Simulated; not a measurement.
## Structures of SiO$_{2}$: which is lowest?

Plane-wave DFT with scalar-relativistic PAW potentials, cutoff 500 eV, Γ-centred meshes chosen by cell and gap, Gaussian smearing with energies taken to zero width. Every cell was relaxed (cell and atoms) in a run of its own, within the symmetry of its start. Functional: r2SCAN.

Relaxed structures (starts from databases or built by putting these elements on another compound's sites):
A. C222_1, 12 atoms in the computed cell, a = 4.928 Å, b = 8.817 Å, c = 8.202 Å; sites (symmetry × multiplicity) Si 1 × 8, O .2. × 4 + 1 × 8 + 2.. × 4; start: database
B. P6_422, 9 atoms in the computed cell, a = 5.060 Å, c = 5.541 Å; sites (symmetry × multiplicity) Si 222 × 3, O ..2 × 6; start: database
C. I-42d, 6 atoms in the computed cell, a = 4.949 Å, c = 7.318 Å; sites (symmetry × multiplicity) Si -4.. × 4, O .2. × 8; start: database
D. P6_322, 12 atoms in the computed cell, a = 5.036 Å, c = 8.565 Å; sites (symmetry × multiplicity) Si 3.. × 4, O .2. × 6 + 3.2 × 2; start: database
E. Fddd, 12 atoms in the computed cell, a = 4.714 Å, b = 9.434 Å, c = 14.731 Å; sites (symmetry × multiplicity) Si ..2 × 16, O -1 × 16 + .2. × 16; start: database
F. P4_32_12, 12 atoms in the computed cell, a = 4.982 Å, c = 6.921 Å; sites (symmetry × multiplicity) Si ..2 × 4, O 1 × 8; start: database
G. P3_121, 9 atoms in the computed cell, a = 4.921 Å, c = 5.416 Å; sites (symmetry × multiplicity) Si .2. × 3, O 1 × 6; start: database

Problem. Rank them by energy. Could pressure change the order?

Solution.
| structure | group | E − E(lowest) (meV/atom) | V (Å³/atom) | gap on mesh (eV) |
| --- | --- | --- | --- | --- |
| G | P3_121 | 0.0 | 12.62 | 6.60 |
| C | I-42d | 5.8 | 14.93 | 6.55 |
| F | P4_32_12 | 6.8 | 14.31 | 6.35 |
| A | C222_1 | 8.6 | 14.85 | 6.34 |
| B | P6_422 | 10.3 | 13.65 | 6.30 |
| D | P6_322 | 12.8 | 15.68 | 6.18 |
| E | Fddd | 14.7 | 13.65 | 6.40 |

G is lowest, 6 meV/atom under C. The lowest is also the densest of these, so pressure wouldn't bring one of the others in at first order. Other structures may lie lower than all of these, and vibrations aren't counted.

Run times: 7 timed runs behind this (r2SCAN cell relaxation; inputs of 6 to 12 atoms) took 19 s to 2.5 min of wall time each (median 80 s), on 2 threads of various AMD EPYC, Arm Neoverse and Intel Xeon processors. Launch command: `dft run input.yaml --threads 2 --pin off --max-ram 5120MiB --backend cpu --events-out ev --progress --plain --runs-dir out`. The hosts were shared, and the program was a development build.
